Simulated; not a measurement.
## Settings compared: KVF$_{3}$

input.yaml:

```yaml
crystal:
  lattice:
    - [4.120464, 0.0, 0.0]
    - [0.0, 4.120464, 0.0]
    - [0.0, 0.0, 4.120464]
  atoms:
    - { symbol: V, position: [0.5, 0.5, 0.5] }
    - { symbol: F, position: [0.5, 0.5, 0.0] }
    - { symbol: F, position: [0.0, 0.5, 0.5] }
    - { symbol: F, position: [0.5, 0.0, 0.5] }
    - { symbol: K, position: [0.0, 0.0, 0.0] }
  symmetry: { tolerance: 0.0003 }
kpoints:
  mp_grid: { grid: [5, 5, 5], shift: [0, 0, 0] }
magnetization:
  spin_polarized: false
scf:
  occupations: { method: fermi_dirac }
hamiltonian:
  pseudopotentials: { kind: paw }
  xc: pbe
basis:
  ecutwfc: 420
output:
  forces: true
  stress: true
  eigenvalues: true
  write_density: true
  write_potential: true
  elf: true
  volumetric_format: npy
```

The command:

```bash
dft run input.yaml --threads 1 --pin off --max-ram 2560MiB --backend cpu --events-out ev --progress --plain --runs-dir out
```

Origin of the cell: a database entry, scaled a little.

The smearing width isn't typed, so it takes its default of 0.1 eV.

Output of this run (shortened):

```
Pseudopotentials: kind: paw
Pseudopotential: V, paw, valence charge 13, recommended cutoff 420 eV (normal), V.paw
Pseudopotential: F, paw, valence charge 7, recommended cutoff 420 eV (normal), F.paw
Pseudopotential: K, paw, valence charge 9, recommended cutoff 420 eV (normal), K.paw
Functional definition: PBE
  exchange = pbe_x(kappa = kappa, mu = beta*pi^2/3)
  correlation = pbe_c(beta = beta)
Crystal: 5 atoms, lattice volume = 69.958 Å³
Basis set: ecut = 420 eV, 1357 PW (Γ), exchange–correlation on 60×60×60 points (8 copies of the dense FFT grid, shifted against one another)
Bands: 27, of which v1, the nominal top of the filled ones, is band 22 counted from 1 (21 counted from 0)
Symmetry: 48 space group operations
Space group: Pm-3m (ITA 221), of the structure as read, at distance tolerance 1.2e-3 Å
[… 7 lines left out …]
Initial density: superposition of atomic densities (neutral atoms: chi_scale 0, normalization atom), corrected by the library's trained network
Functional: x = pbe(κ = 0.804, μ = 0.219515), c = pbe(β = 0.066725)
SCF iter   1: F=—  HF=-6878.698851 eV  Δρ=1.03e-3  dr2=1.58e-4
SCF iter   2: F=—  HF=-6878.702172 eV  Δρ=2.46e-4  dr2=2.65e-5
SCF iter   3: F=—  HF=-6878.703207 eV  Δρ=7.37e-5  dr2=3.32e-6
SCF iter   4: F=—  HF=-6878.703207 eV  Δρ=4.25e-5  dr2=1.30e-6
SCF iter   5: F=—  HF=-6878.703207 eV  Δρ=2.39e-5  dr2=4.78e-7
SCF iter   6: F=-6878.703207 eV  HF=-6878.703207 eV  Δρ=6.84e-6  dr2=4.19e-8
SCF 1 converged in 6 iterations: F = -6878.703207 eV  dr2 = 4.19e-8
SCF converged after 6 iterations
Free energy (F): -6878.703207 eV
Harris-Foulkes:  -6878.703207 eV  (|F-HF|=2.58e-8)
Internal energy: -6878.484325 eV  (E = F + TS)
E sigma→0 (E₀):  -6878.593766 eV
Entropy (-TS):   -0.218882 eV (-43.776 meV/atom)
Fermi energy:    9.752093 eV
--- Per-component energies (eV) ---
  E_band       = -407.544287
  E_kinetic    = 1209.731851
  E_local      = -3668.079540  (includes V_loc(G=0)·N_el)
  E_nonlocal   = 193.485015
  E_hartree    = 1460.629527
  E_xc         = -503.503110
  E_vxc        = -634.988229  (∫ρ·V_xc dr)
  E_paw        = -2499.128947  (= ΣΔE_a)
  E_vpaw       = -428.953546  (= ΣTr[D̂ρ^β])
  E_aug_tail   = 0.006426  (compensation charges beyond the density's cutoff)
  E_ewald      = -3071.625547
  E_smearing   = -0.218882  (= −TS)
  Σ components = -6878.703207   (vs F -6878.703207, Δ=0.00e0)
--- Forces (eV/Å), atoms counted from 1 ---
  atom   1  V      0.000000    -0.000000     0.000000
  atom   2  F      0.000000    -0.000000     0.000000
  atom   3  F      0.000000    -0.000000     0.000000
  atom   4  F      0.000000    -0.000000    -0.000000
  atom   5  K     -0.000000     0.000000    -0.000000
  max |Σ_I F_I| component: 0.0 eV/Å
--- Stress (GPa, compression-positive) ---
       -0.217136      -0.000000       0.000000
        0.000000      -0.217136       0.000000
        0.000000       0.000000      -0.217136
  P = ⅓ Tr σ = -0.2171 GPa (-2.171 kbar)
```

The same input was run again with these changes:

1. `hamiltonian.dispersion` default → d3bj
2. `magnetization` { spin_polarized: false } → { spin_polarized: true } (starts: flip); `kpoints.mp_grid.grid` [5, 5, 5] → [4, 4, 4]; typed moments: none
3. `basis.ecutwfc` 420 → "25.7 Ry"; `hamiltonian.dispersion` default → d3bj
4. `kpoints.mp_grid.grid` [5, 5, 5] → [5, 4, 6]; `scf.max_iter` default → 75

```csv
run,end,SCF iterations,P (GPa),max force component (eV/Å),moment (μB),ΔE(σ→0) (meV/atom)
base,converged,6,-0.22,0.000,–,0
1,converged,6,-2.14,0.000,–,–
2,converged,13,3.40,0.000,3.00,-294.59
3,converged,7,-2.11,0.000,–,–
4,converged,7,-0.21,0.000,–,0.42
```

Energies are compared only where functional, datasets, charge and starting cell are the same.

Not properties of the system: run 2 (too coarse or loose: `kpoints.mp_grid.grid` = [4, 4, 4]), run 3 (too coarse or loose: `basis.ecutwfc` = "25.7 Ry").

Caveats of the base run: no spin polarisation, so a magnetic state may lie lower; the k mesh is coarse if the cell is a metal.

Run 2: one start, so the magnetic state may not be the lowest; spin is on but no moment was typed.
Run 3: the cutoff lies below the datasets' advice.
Run 4: the k mesh keeps only part of the crystal's symmetry.

The base run took 2.3 s on 1 thread of Intel(R) Xeon(R) Platinum 8488C (Sapphire Rapids) (shared host), peak memory 0.38 GiB, from the program's own first density.
